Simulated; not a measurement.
**From LaCuSe$_{2}$ to LaCuS$_{2}$**

```yaml
crystal:
  lattice:
    - [6.96892, 0.00000, 0.00000]
    - [0.00000, 7.69734, 0.00000]
    - [-1.10757, 0.00000, 7.20768]
  atoms:
    - { symbol: La, position: [0.80688, 0.05472, 0.19758] }
    - { symbol: La, position: [0.19312, 0.55472, 0.30242] }
    - { symbol: La, position: [0.19312, 0.94528, 0.80242] }
    - { symbol: La, position: [0.80688, 0.44528, 0.69758] }
    - { symbol: Se, position: [0.41470, 0.61840, 0.71940] }
    - { symbol: Se, position: [0.58530, 0.11840, 0.78060] }
    - { symbol: Se, position: [0.58530, 0.38160, 0.28060] }
    - { symbol: Se, position: [0.41470, 0.88160, 0.21940] }
    - { symbol: Cu, position: [0.41120, 0.15223, 0.43420] }
    - { symbol: Cu, position: [0.58880, 0.65223, 0.06580] }
    - { symbol: Cu, position: [0.58880, 0.84777, 0.56580] }
    - { symbol: Cu, position: [0.41120, 0.34777, 0.93420] }
    - { symbol: Se, position: [0.08730, 0.22810, 0.50150] }
    - { symbol: Se, position: [0.91270, 0.72810, 0.99850] }
    - { symbol: Se, position: [0.91270, 0.77190, 0.49850] }
    - { symbol: Se, position: [0.08730, 0.27190, 0.00150] }
```

Computed with plane-wave PAW DFT: r2SCAN, 500 eV cutoff, 4×4×4 Γ-centred mesh, fermi-dirac occupations of width 0.053 eV. Spin: none. Single points at fixed atoms.

Now every Se is replaced by S on the same fractional sites, and the cell goes from 24.16 to 21.28 Å³ an atom (a = 6.679 Å, b = 7.377 Å, c = 6.989 Å, α = 90.00°, β = 98.74°, γ = 90.00°; 4×4×4 Γ-centred mesh, gaussian occupations of width 0.060 eV).

**Question.** What changes?

**Answer.** The runs give:

| quantity | LaCuSe$_{2}$ | LaCuS$_{2}$ |
| --- | --- | --- |
| gap on the mesh (eV) | 1.24 | 1.55 |
| pressure (GPa) | -2.2 | -2.3 |
| formation energy (eV/atom) | -1.532 | -1.685 |

Mean Bader charges in e: Se -1.11 becomes S -1.18; La +1.85 → +1.91, Cu +0.37 → +0.46. S is about as electronegative as Se (Pauling 2.58 against 2.55), and the charges barely move. The gap on the mesh goes from 1.24 to 1.55 eV. At these unrelaxed cells the formation energy of LaCuS$_{2}$ is the lower, by 0.15 eV an atom.

Origins: LaCuSe2, a known structure type with other elements put in, at an estimated volume; LaCuS2, a database entry at a slightly scaled volume. An invented cell need not be a known compound.

Caveats: atoms and cells are not relaxed; pressure is positive in compression; a dash marks a value that doesn't apply or isn't given.

Time and hardware: of two timed runs behind this (inputs of 16 atoms), the shorter took 4.2 min of wall time and the longer 4.7 min, on one thread (processor not recorded). The program was a development build.
